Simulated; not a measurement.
Ca3GeO, space group Pm-3m, an SCF with some post-processing

Program: the Python package of the program (0.2.0).

Script `report_ca3geo.py`:
```python
'''Bonding analysis of Ca3GeO.'''

from pathlib import Path
import sys
import warnings

import dft as az
from ase.io.cube import read_cube_data
from ase.units import Bohr
import numpy as np
from pymatgen.core import Structure
from scipy.ndimage import map_coordinates

warnings.simplefilter('ignore', az.DeckWarning)

structure = (
    az.Lattice.from_parameters(4.728, 4.728, 4.728, alpha=90.0, beta=90.0, gamma=90.0)
    .atom('Ca', [0.5, 0.5, 0.0])
    .atom('Ca', [0.0, 0.5, 0.5])
    .atom('Ca', [0.5, 0.0, 0.5])
    .atom('Ge', [0.0, 0.0, 0.0])
    .atom('O', [0.5, 0.5, 0.5])
)

setup = (
    structure.calculation()
    .functional('PBEsol')
    .basis(530, xc_grid=3)
    .kpoints(5)
    .occupations(az.OccupationsMethod.METHFESSEL_PAXTON, width=0.02)
    .initial_density(normalization='atom')
    .scf(tolerance=1e-09, max_iterations=100, lower_state_search='off')
    .density()
    .output_files(volumetric_format='cube')
    .populations()
)
try:
    out = setup.run(threads=1)
except az.NonConvergedError as error:
    sys.exit(f'no convergence: {error}')
except az.RefusalError as error:
    sys.exit(f'input refused: {error}')
rep = out.report

print(f'free energy      {rep["free_energy_ev"]:.5f} eV')
print(f'per atom         {rep["free_energy_ev"] / len(out.lattice.sites):.5f} eV')
print(f'SCF iterations   {rep["n_iterations"]}  (converged: {rep["converged"]})')

# cube files hold the density in electrons per cubic bohr
folder = Path(out.write_results('cubes'))
print('\n'.join((folder / 'rho.cube').read_text().splitlines()[: 6 + 5]))
values, cube_atoms = read_cube_data(str(folder / 'rho.cube'))
print('electrons from the file:', round(values.mean() * cube_atoms.get_volume() / Bohr ** 3, 3))

final = Structure(out.lattice.cell_ang, [s.symbol for s in out.lattice.sites], [s.position_frac for s in out.lattice.sites])
# smooth valence density along the shortest bond of atom 0
rho = out.density()
total = sum(channel.density_e_per_ang3 for channel in rho.channels[:2])
grid_cell = np.asarray(rho.fft_grid_basis) @ out.lattice.cell_ang
partner = min(final.get_neighbors(final[0], 5.0), key=lambda n: n.nn_distance)
line = np.linspace(final[0].coords, partner.coords, 9)
points = (line @ np.linalg.inv(grid_cell)) * rho.dims
values = map_coordinates(total, points.T, order=3, mode='grid-wrap')
print(f'from {final[0].specie} to {partner.specie}, {partner.nn_distance:.3f} A')
for t, value in zip(np.linspace(0, partner.nn_distance, 9), values):
    print(f'{t:7.3f} A  {value:9.4f} e/A^3')

files = Path(out.write_results('tables'))
print((files / 'populations.tsv').read_text())

for term in (az.EnergyTerm.SMEARING, az.EnergyTerm.DISPERSION):
    print(f'F without {term.name.lower()}: {az.free_energy_without(rep, term):.5f} eV')
```

Running `python report_ca3geo.py` prints:
```text
free energy      -10201.10125 eV
per atom         -2040.22025 eV
SCF iterations   10  (converged: True)
dft rho
values in e/bohr^3 (x slowest, z fastest)
    5    0.000000    0.000000    0.000000
   36    0.248184    0.000000    0.000000
   36    0.000000    0.248184    0.000000
   36    0.000000    0.000000    0.248184
   20   20.000000    4.467313    4.467313    0.000000
   20   20.000000    0.000000    4.467313    4.467313
   20   20.000000    4.467313    0.000000    4.467313
   32   32.000000    0.000000    0.000000    0.000000
    8    8.000000    4.467313    4.467313    4.467313
electrons from the file: 50.0
from Ca to O, 2.364 A
  0.000 A     6.9350 e/A^3
  0.295 A     5.9004 e/A^3
  0.591 A     2.8544 e/A^3
  0.886 A     0.7159 e/A^3
  1.182 A     0.2793 e/A^3
  1.478 A     0.5591 e/A^3
  1.773 A     2.0132 e/A^3
  2.068 A     5.8076 e/A^3
  2.364 A     7.5737 e/A^3
# site	symbol	l	j	q
# orbitals = lowdin
# n_electrons = 50.000000
# spilling = 0.021553
0	Ca	0_3S	-	1.983699
0	Ca	0_4S	-	0.515301
0	Ca	1_3P	-	5.989392
1	Ca	0_3S	-	1.983699
1	Ca	0_4S	-	0.515301
1	Ca	1_3P	-	5.989392
2	Ca	0_3S	-	1.983699
2	Ca	0_4S	-	0.515301
2	Ca	1_3P	-	5.989392
3	Ge	0_4S	-	1.719069
3	Ge	1_4P	-	4.385628
3	Ge	2_3D	-	9.999106
4	O	0_2S	-	1.887552
4	O	1_2P	-	5.465802

F without smearing: -10201.10115 eV
F without dispersion: -10201.10125 eV
```

What to keep in mind:
- The settings weren't tested for convergence.
- Cold and Methfessel-Paxton smearing aren't meant for a gap as narrow as their width.
- The fields are valence quantities on the plane-wave grid; their values near the nuclei depend on the potentials.
- The starting cell is as deposited in a crystallographic database; the results hold for this polymorph, which needn't be the stable one.
- It ran for 5.2 s on 1 thread of Arm Neoverse V1, on a shared host, peak memory 0.5 GiB.

(Lines on the test bed's own set-up are left out of the output.)
